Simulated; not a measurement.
## AlGaN2: what symmetry allows forces and stress to be

```xyz
4
Lattice="3.2292 0.0000 0.0000 -1.6146 2.7965 0.0000 0.0000 0.0000 4.7741" Properties=species:S:1:pos:R:3 pbc="T T T"
Al    0.0000    0.0000    4.8638
Ga    1.6146    0.9322    2.3285
N     1.6146    0.9322    0.4903
N     0.0000    0.0000    2.9942
```

The calculation used DFT PBEsol, scalar-relativistic, plane waves, PAW.

Plane waves to 420 eV, a k mesh through Γ of 12×12×6 on the computed 4-atom cell and Gaussian smearing (0.02 eV); no spin polarisation.

This distorted cell has space group P3m1, with 6 operations.

Without a calculation: in which directions can each atom feel a force?

A force must be left unchanged by every operation that keeps its atom in place, so it lies in the space that those operations leave fixed. Atoms that the group maps onto each other feel forces of one size.
```tsv
atom	site symmetry	operations at the site	equivalent to atom	allowed force (Cartesian)
Al1	3m.	6	1	along (0.00, 0.00, 1.00)
Ga2	3m.	6	2	along (0.00, 0.00, 1.00)
N3	3m.	6	3	along (0.00, 0.00, 1.00)
N4	3m.	6	4	along (0.00, 0.00, 1.00)
```

That leaves 4 independent force components of 12, tied by 1 condition that the forces sum to zero, so 3 remain. A relaxation in this cell that keeps the symmetry moves the atoms in these directions alone.

And the stress tensor?

It must be invariant under the point group, which leaves 2 independent components: yz, xz, xy vanish; xx = yy.

Do the computed values obey this?

Yes. Forces (eV/Å):
```
Al1  0.000  0.000 -1.201
Ga2  0.000  0.000  2.809
N3   0.000  0.000 -0.563
N4   0.000  0.000 -1.045
```

Stress (GPa, compression positive, xx yy zz yz xz xy): -6.59 -6.59 22.77 0.00 0.00 0.00. The program imposes the same operations on density, forces and stress, so this confirms the analysis and is no independent test of the calculation.

Run time: the PBEsol single point behind this (4 atoms in its input) needed 15 s of wall time on one thread (processor not recorded). The command was `dft run input.yaml --threads 1 --pin off --max-ram 1331MiB --backend cpu --events-out ev --progress --plain --runs-dir out`. The program was a development build.
